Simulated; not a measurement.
Two inputs for BaTiO3 with Cr replacing Ti

This input was run with an electronic-structure code:

```yaml
crystal:
  lattice:
    - [8.012, 0.0, 0.0]
    - [0.0, 8.012, 0.0]
    - [0.0, 0.0, 8.012]
  atoms:
    - { symbol: Ba, position: [0.25, 0.25, 0.25] }
    - { symbol: Ba, position: [0.25, 0.25, 0.75] }
    - { symbol: Ba, position: [0.25, 0.75, 0.25] }
    - { symbol: Ba, position: [0.25, 0.75, 0.75] }
    - { symbol: Ba, position: [0.75, 0.25, 0.25] }
    - { symbol: Ba, position: [0.75, 0.25, 0.75] }
    - { symbol: Ba, position: [0.75, 0.75, 0.25] }
    - { symbol: Ba, position: [0.75, 0.75, 0.75] }
    - { symbol: Cr, position: [0.0, 0.0, 0.0], spin: 3.0 }
    - { symbol: Ti, position: [0.0, 0.0, 0.5] }
    - { symbol: Ti, position: [0.0, 0.5, 0.0] }
    - { symbol: Ti, position: [0.0, 0.5, 0.5] }
    - { symbol: Ti, position: [0.5, 0.0, 0.0] }
    - { symbol: Ti, position: [0.5, 0.0, 0.5] }
    - { symbol: Ti, position: [0.5, 0.5, 0.0] }
    - { symbol: Ti, position: [0.5, 0.5, 0.5] }
    - { symbol: O, position: [0.25, 0.0, 0.0] }
    - { symbol: O, position: [0.25, 0.0, 0.5] }
    - { symbol: O, position: [0.25, 0.5, 0.0] }
    - { symbol: O, position: [0.25, 0.5, 0.5] }
    - { symbol: O, position: [0.75, 0.0, 0.0] }
    - { symbol: O, position: [0.75, 0.0, 0.5] }
    - { symbol: O, position: [0.75, 0.5, 0.0] }
    - { symbol: O, position: [0.75, 0.5, 0.5] }
    - { symbol: O, position: [0.0, 0.25, 0.0] }
    - { symbol: O, position: [0.0, 0.25, 0.5] }
    - { symbol: O, position: [0.0, 0.75, 0.0] }
    - { symbol: O, position: [0.0, 0.75, 0.5] }
    - { symbol: O, position: [0.5, 0.25, 0.0] }
    - { symbol: O, position: [0.5, 0.25, 0.5] }
    - { symbol: O, position: [0.5, 0.75, 0.0] }
    - { symbol: O, position: [0.5, 0.75, 0.5] }
    - { symbol: O, position: [0.0, 0.0, 0.25] }
    - { symbol: O, position: [0.0, 0.0, 0.75] }
    - { symbol: O, position: [0.0, 0.5, 0.25] }
    - { symbol: O, position: [0.0, 0.5, 0.75] }
    - { symbol: O, position: [0.5, 0.0, 0.25] }
    - { symbol: O, position: [0.5, 0.0, 0.75] }
    - { symbol: O, position: [0.5, 0.5, 0.25] }
    - { symbol: O, position: [0.5, 0.5, 0.75] }
magnetization:
  spin_polarized: true
total_charge: -1
kpoints:
  mp_grid: { grid: [3, 3, 3] }
scf:
  occupations: { method: fermi_dirac, width: 0.01 }
hamiltonian:
  xc: pbe
  pseudopotentials: { kind: paw }
output:
  forces: true
  stress: true
  populations: true
  efg:
    quadrupole_moments_barn: { Ba: 0.236, Cr: -0.15, Ti: 0.247, O: -0.02558 }
    contact_densities: true
basis:
  ecutwfc: "18.4 Ry"
```

```sh
dft run input.yaml --threads 4 --pin off --max-ram 8192MiB --backend cpu --events-out ev --progress --plain --runs-dir out
```

It converged. Of its output the block on the nuclei alone is shown, without the SCF iterations, energies, forces and stress (one atom of each set):

```
--- PAW observables at the nuclei: V_zz in 10²¹ V/m², potentials from the cell's mean, atoms counted from 1 ---
  atom   1  Ba V_zz =    -0.674207   η = 0.0000   by run symmetry: allowed   C_q = -3.8473 MHz
            electrostatic potential = -9627.999773 V   contact ρ = 2065458.734212 e/Å³   contact ρ_s (e/Å³): all electrons -0.002812, valence -0.001793
  atom   9  Cr V_zz =    +0.000000   η = 0.0000   by run symmetry: forbidden   C_q = -0.0000 MHz
            electrostatic potential = -2857.851324 V   contact ρ = 76322.442679 e/Å³   contact ρ_s (e/Å³): all electrons -2.342031, valence +1.719938
  atom  10  Ti V_zz =    -0.474812   η = 0.0000   by run symmetry: allowed   C_q = -2.8358 MHz
            electrostatic potential = -2527.916334 V   contact ρ = 56790.694179 e/Å³   contact ρ_s (e/Å³): all electrons -0.162904, valence -0.083350
  atom  12  Ti V_zz =    +0.567294   η = 0.0000   by run symmetry: allowed   C_q = +3.3881 MHz
            electrostatic potential = -2527.707869 V   contact ρ = 56790.992740 e/Å³   contact ρ_s (e/Å³): all electrons -0.022368, valence +0.009028
  atom  16  Ti V_zz =    -0.000000   η = 0.0000   by run symmetry: forbidden   C_q = -0.0000 MHz
            electrostatic potential = -2527.557382 V   contact ρ = 56791.106862 e/Å³   contact ρ_s (e/Å³): all electrons -0.002599, valence -0.001171
  atom  17  O  V_zz =    +4.074731   η = 0.0000   by run symmetry: allowed   C_q = -2.5203 MHz
            electrostatic potential = -625.360834 V   contact ρ = 2158.123493 e/Å³   contact ρ_s (e/Å³): all electrons -0.064873, valence -0.060422
  atom  18  O  V_zz =    +2.161252   η = 0.3340   by run symmetry: allowed   C_q = -1.3368 MHz
            electrostatic potential = -625.120045 V   contact ρ = 2158.118538 e/Å³   contact ρ_s (e/Å³): all electrons +0.003094, valence +0.004229
  atom  20  O  V_zz =    +2.272054   η = 0.0000   by run symmetry: allowed   C_q = -1.4053 MHz
            electrostatic potential = -624.972235 V   contact ρ = 2158.142092 e/Å³   contact ρ_s (e/Å³): all electrons -0.000217, valence -0.001324
```

(1) Can these gradients be trusted, and how do they compare with a run on standard settings?

Results:

(1) Not as converged values. Against the standard input the change is `basis.ecutwfc`: not typed → 18.4 Ry. A site carries the number of its first atom; V_zz in 10²¹ V/m².

```tsv
site	atom	V_zz standard	η standard	V_zz here	η here
Ba	1	-0.65	0.00	-0.67	0.00
Cr	9	0.00	–	0.00	–
Ti10	10	-0.62	0.00	-0.47	0.00
Ti12	12	0.62	0.00	0.57	0.00
O17	17	4.60	0.00	4.07	0.00
O18	18	2.52	0.32	2.16	0.33
O20	20	2.65	0.00	2.27	0.00
```

The largest change of V_zz is on O17, from 4.60 to 4.07. In per cent, |V_zz| changes by +3 on Ba, -23 to -9 on Ti, -14 to -11 on O (all sites that start above 0.5). Other sites without a gradient aren't listed. Its pressure is -6 GPa, against -1 GPa in the reference run. SCF iterations: 15 and 14. New warnings: cutoff below recommended. In the changed run the cutoff of 250 eV lies below the one recommended for these PAW files, so its values aren't converged ones.

On the reference run: The defect repeats with the cell of 40 atoms, so it feels its images: sites between two images don't show the values beside a lone defect, and zeros or small values of η there can come from the images' arrangement. O carries a gradient in the pure host already, so the values there aren't the defect's effect alone. This high-symmetry form of BaTiO3 is unstable when cold, to polar off-centring of Ti. The symmetry of the cell holds that distortion back, wholly or in part, and it would change the field gradients, the more the larger the distortion. A uniform background compensates the cell's charge. Without spin–orbit coupling (the program notes it for Ba) the gradients can shift by some per cent, and by up to a factor of two, as the program warns. With a gap of 0.3 eV on this mesh, small gradients can still move by 0.1 × 10²¹ V/m² or more as the k-mesh gets denser. The neighbours have not yet relaxed around the defect (largest force 0.62 eV/Å), so a real crystal will differ.

Of two timed runs behind this (inputs of 40 atoms), the shorter took 26 s of wall time and the longer 53 s, on 4 threads of Arm Neoverse V1. The machines were shared with other jobs. The program was a development build.
